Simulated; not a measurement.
Runs of the program on TePb. It takes space group Pm-3m (No. 221, cubic). The conventional cell has a = 4.002 Å, b = 4.002 Å, c = 4.002 Å, α = 90.00°, β = 90.00°, γ = 90.00°. Around Pb (site symmetry m-3m) lie 8 Te at 3.47 Å. Te (site symmetry m-3m) is surrounded by 8 Pb at 3.47 Å. Measurements of this composition are mostly on another form, of space group No. 225.

```tsv
task	level	potentials or basis	spin	cell	k mesh	cutoff (eV)	pressure (GPa)	relaxed volume (Å³/atom)
band structure	r2SCAN	all-electron LAPW, scalar-relativistic	off	as given	7 × 7 × 7	147	-0.2	-
band structure	PBEsol	all-electron LAPW, scalar-relativistic	off	as given	7 × 7 × 7	147	-2.7	-
relaxation of cell and atoms	PBEsol+D4	all-electron LAPW, scalar-relativistic	off	relaxed	7 × 7 × 7	-	0.0	(a)
relaxation of cell and atoms	PBEsol+D3(BJ)	all-electron LAPW, scalar-relativistic	off	relaxed	7 × 7 × 7	-	0.0	(b)
band structure	LDA	all-electron LAPW, relativistic spinors	SOC, no magnetisation	as given	5 × 5 × 5	148	-3.8	-
relaxation of cell and atoms	revPBE	all-electron LAPW, scalar-relativistic	off	relaxed	7 × 7 × 7	-	0.0	32.95
relaxation of cell and atoms	BLYP+D4	all-electron LAPW, scalar-relativistic	off	relaxed	7 × 7 × 7	-	0.0	32.71
```

Alike in all rows: smearing fermi-dirac 0.05 eV; basis error allowed 0.001 eV/atom.

Problem. Estimate the missing entries.

Solution. (a) 29.11; (b) 28.32.

Caveats: the k mesh is thin for a metal, which can move the energy by tens of meV per atom (some runs).

Runs at the PBE level aren't shown here.

Wall-clock times with 2 atoms in the input: PBEsol band structure, 10 s; r2SCAN band structure, 13 s; revPBE cell relaxation, 15 s; PBEsol+D3(BJ) cell relaxation, 25 s; PBEsol+D4 cell relaxation, 32 s; BLYP+D4 cell relaxation, 62 s; LDA band structure with spin-orbit coupling, 77 s. They ran on one thread of Arm Neoverse V1. The times give a sense of scale, and aren't a controlled comparison. The hosts were shared, and the program was a development build.
